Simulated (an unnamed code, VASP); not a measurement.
# CsI: VASP beside the unnamed code

```
CELL_PARAMETERS angstrom
0.00000 3.90508 3.90508
3.90508 0.00000 3.90508
3.90508 3.90508 0.00000
ATOMIC_POSITIONS crystal
Cs 0.00000 0.00000 0.00000
I 0.50000 0.50000 0.50000
```

The cell comes from a database or a generator and needn't be the stable form of this composition.

Alike in both runs: task single point; functional PBE; k mesh 3 × 3 × 3; occupations fermi-dirac, width 0.04 eV; no spin polarisation.

|  | VASP | unnamed code |
| --- | --- | --- |
| version | VASP 6.6.1 | unnamed code |
| potentials or method | VASP PAW PBE potentials, release 64 (Cs_sv, I), cutoff 520 eV | all-electron LAPW, scalar-relativistic |

|  | VASP | unnamed code | unnamed code less VASP |
| --- | --- | --- | --- |
| gap on the k mesh at the Fermi level (eV) | 3.89 | 3.90 | +0.009 |
| least direct gap on the mesh (eV) | 3.89 | 3.90 | +0.009 |
| pressure (GPa) | 0.2 | 0.2 | -0.02 |

The unnamed code ran all-electron here, so the differences hold the error of VASP's frozen core and of both bases.

Caveats: the k mesh is coarse (spacing up to 0.46 Å⁻¹), so the values aren't converged; spin-orbit coupling is left out, which moves the levels of the heavy elements. Expect the measured gap to be larger: semilocal functionals such as PBE lack the derivative discontinuity.

How long it took:

- unnamed code: 2.5 s of wall time on 1 thread of an Arm Neoverse V1, started by `dft run input.yaml --threads 1 --pin off --max-ram 2560MiB --backend cpu --events-out ev --progress --plain --runs-dir out`.

Each time is that of a single run on a shared host, so it is rough. A run may also have computed things that aren't shown. The unnamed code was a development build.
